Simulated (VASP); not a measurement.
# TiAl: self-consistent run

TiAl, P3m1 (no. 156), 2 atoms in the cell. RevPBE; PAW potentials Ti_sv, Al (PBE set).

The cell is changed on purpose: last atom moved by 0.04 Å along z, cell strained by +1.0% along z.

What the run is for: all.

## Input

INCAR:
```
  ALGO = Normal
  EDIFF = 1E-8
  ENCUT = 720
  GGA = RE
  GGA_COMPAT = F
  ISIF = 2
  ISMEAR = -1
  KPAR = 2
  LASPH = T
  LCHARG = F
  LREAL = F
  LWAVE = F
  NBANDS = 28
  NELM = 120
  PREC = Accurate
  SIGMA = 0.02
```

KPOINTS:
```
Automatic mesh
0
Gamma
  21 21 11
  0 0 0
```

POSCAR:
```
TiAl
1.0
    2.8672622327      0.0000000000      0.0000000000
   -1.4336311163      2.4831219328      0.0000000000
    0.0000000000      0.0000000000      4.7248638300
Ti Al
1 1
Direct
    0.0000000000      0.0000000000      0.0000000000
    0.3333333300      0.6666666700      0.5085505100
```

Commands:
```
cat potpaw_PBE.64/Ti_sv/POTCAR potpaw_PBE.64/Al/POTCAR > POTCAR
mpirun -np 2 vasp_std > vasp.out
```

## Result

- Pressure (GPa): 0.87
- Gap on the mesh (eV): 0.000
- Fermi level (eV): 7.855

The largest force is 0.270 eV/A.

VASP 6.6.1 took 409 s on 2 cores (Intel Xeon 6975P-C (Granite Rapids)), a shared host.
